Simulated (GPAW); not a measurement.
## MgBr2: band structure with r2SCAN

MgBr2:

```xyz
3
Lattice="3.8100 0.0000 0.0000 -1.9050 3.2996 0.0000 0.0000 0.0000 6.2600" Properties=species:S:1:pos:R:3 pbc="T T T"
Br    1.9050    1.0999    4.6950
Br    0.0000    2.1997    1.5650
Mg    0.0000    0.0000    0.0000
```

```json
{
  "Program": "GPAW 26.7.0",
  "Task": "band structure",
  "Functional": "r2SCAN",
  "Potentials or basis": "GPAW PAW data sets (gpaw-data 1.2.1)",
  "Cutoff": "800 eV",
  "Basis": "pw",
  "k mesh": "7 × 7 × 4",
  "Occupations": "fermi-dirac, width 0.05 eV",
  "Spin": "no spin polarisation",
  "Maxiter": "150",
  "Band path": "GMKGALHA,LM,KH",
  "Band points": "60"
}
```

| Item | Value |
| --- | --- |
| Pressure | -0.2 GPa |
| Largest force | 0.429 eV/Å |
| Band gap on the k mesh | 5.12 eV, direct |
| Band gap along the path | 5.12 eV, direct |

Forces in eV/Å, atoms in the order of the input:
```
Br   0.000  0.000  0.429
Br   0.000  0.000 -0.429
Mg   0.000  0.000  0.000
```

Stress tensor (GPa, compression positive):
```
 0.27  0.00  0.00
 0.00  0.27  0.00
 0.00  0.00 -1.19
```

Levels at the corners of the path, in eV from the valence-band top:
```tsv
point	band 9	band 10	band 11	band 12	band 13	band 14	band 15	band 16
Γ	-0.46	-0.06	-0.06	0.00	5.12	6.78	9.82	9.82
M	-1.85	-1.27	-0.90	-0.46	6.19	7.37	7.50	9.72
K	-2.26	-1.76	-1.25	-1.25	6.35	9.21	9.21	9.86
Γ	-0.46	-0.06	-0.06	0.00	5.12	6.78	9.82	9.82
A	-0.35	-0.35	-0.18	-0.18	6.45	6.78	9.60	9.60
L	-1.06	-1.04	-0.81	-0.73	5.98	7.00	7.97	8.75
H	-2.72	-2.14	-0.55	-0.55	7.32	7.90	7.90	10.06
A	-0.35	-0.35	-0.18	-0.18	6.45	6.78	9.60	9.60
L	-1.06	-1.04	-0.81	-0.73	5.98	7.00	7.97	8.75
M	-1.85	-1.27	-0.90	-0.46	6.19	7.37	7.50	9.72
K	-2.26	-1.76	-1.25	-1.25	6.35	9.21	9.21	9.86
H	-2.72	-2.14	-0.55	-0.55	7.32	7.90	7.90	10.06
```

It took 5.4 min on 1 thread of Arm Neoverse V2, with other jobs on the host, peak memory 0.52 GiB.

Caveat: the PAW data sets were made with another functional, which shifts forces and pressure a little; the cell's inner coordinates are idealised or old, which leaves forces on the atoms. r2SCAN opens gaps a little over a GGA but as a rule still falls short of measured ones.
